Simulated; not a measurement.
**Ir: the effect of functional**

Crystal: Ir.

```
Ir
1.0
     2.80534    0.00000    0.00000
    -1.40267    2.42950    0.00000
     0.00000    0.00000    4.54981
Ir
2
Cartesian
  0.0000 1.6197 1.1375
  1.4027 0.8098 3.4124
```

This isn't the form of Ir at room conditions, which is fcc.

The cell isn't the ideal one: volume scaled by 1.06.

Alike in all runs:

- Program: an electronic-structure code
- Task: single point
- Potentials or basis: all-electron LAPW, scalar-relativistic
- Cutoff: 264 eV (chosen from the basis error)
- Basis error allowed: 0.001 eV/atom
- k mesh: 11 × 11 × 6
- Occupations: fermi-dirac, width 0.05 eV
- Spin: no spin polarisation

| functional | pressure (GPa) |
| --- | --- |
| LDA | -33.0 |
| PBEsol | ? |
| r2SCAN | -24.9 |

What does the run with functional PBEsol give?

Pressure -28.2 GPa.

Runs at the PBE level aren't shown here.

Time and hardware: 3 timed runs behind this (inputs of 2 atoms) took 29 to 51 s of wall time each, on one thread of Intel Xeon at 2.7 GHz. The hosts were shared, and the program was a development build.
